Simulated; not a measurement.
**GdBi under changes of volume**

One of the cells (32.589 Å³/atom); the others are scaled copies at fixed shape and fractional positions:

```xyz
2
Lattice="0.0000 3.1941 3.1941 3.1941 0.0000 3.1941 3.1941 3.1941 0.0000" Properties=species:S:1:pos:R:3 pbc="T T T"
Bi    3.1941    3.1941    3.1941
Gd    0.0000    0.0000    0.0000
```

The cell is a database's computed one.

- Program: an electronic-structure code
- Functional: LDA
- Potentials or basis: built-in PAW
- Cutoff: 420 eV (not typed: the program's choice for these potentials)
- k mesh: 7 × 7 × 7
- Occupations: fermi-dirac, width 0.05 eV
- Spin: collinear spin, ferromagnetic start
- Starting moments: [0.0, 7.0] μB

| volume (Å³/atom) | energy over the lowest point (meV/atom) | pressure (GPa) | moment (μB per cell) |
| --- | --- | --- | --- |
| 30.633 | 0.00 | -0.8 | 6.98 |
| 31.285 | 5.64 | -1.9 | 6.98 |
| 31.937 | 15.65 | -2.9 | 6.98 |
| 32.589 | ? | ? | ? |
| 33.240 | 46.79 | -4.6 | 6.97 |
| 33.892 | 67.07 | -5.3 | 6.97 |
| 34.544 | 90.07 | -5.9 | 6.96 |

What does the run at 32.589 Å³/atom give?

Energy over the lowest point 29.52 meV/atom; pressure -3.8 GPa; moment 6.97 μB per cell.

Worked out: A Birch-Murnaghan fit of order 3 (a polynomial in V^(-2/3)) to the other rows has its minimum at 30.22 Å³/atom, just outside them, with B0 = V·E''(V) = 61 GPa and B' = 4.7. It gives 29.52 meV/atom at 32.589 Å³/atom, against the run's 29.52, and -dE/dV = -3.8 GPa, against -3.8. A straight line through the other rows of the moment, of slope -0.00493 μB per Å³/atom, gives 6.97 μB, against the run's 6.97.

Energies are extrapolated to zero smearing.

Caveats: without U or exact exchange the f levels are misplaced, which can shift volumes; the PAW data sets come from PBE, with cores solved anew for the run's functional, which leaves a small shift of forces and pressure.

Run times: 7 timed runs behind this (LDA single point; inputs of 2 atoms) took 2.9 to 4.3 s of wall time each (median 3.4 s), on 2 threads of AMD EPYC 7R13 (Zen 3). Launch command: `dft run input.yaml --threads 2 --pin off --max-ram 5632MiB --backend cpu --events-out ev --progress --plain --runs-dir out`. The hosts were shared, so the times are rough. The program was a development build.
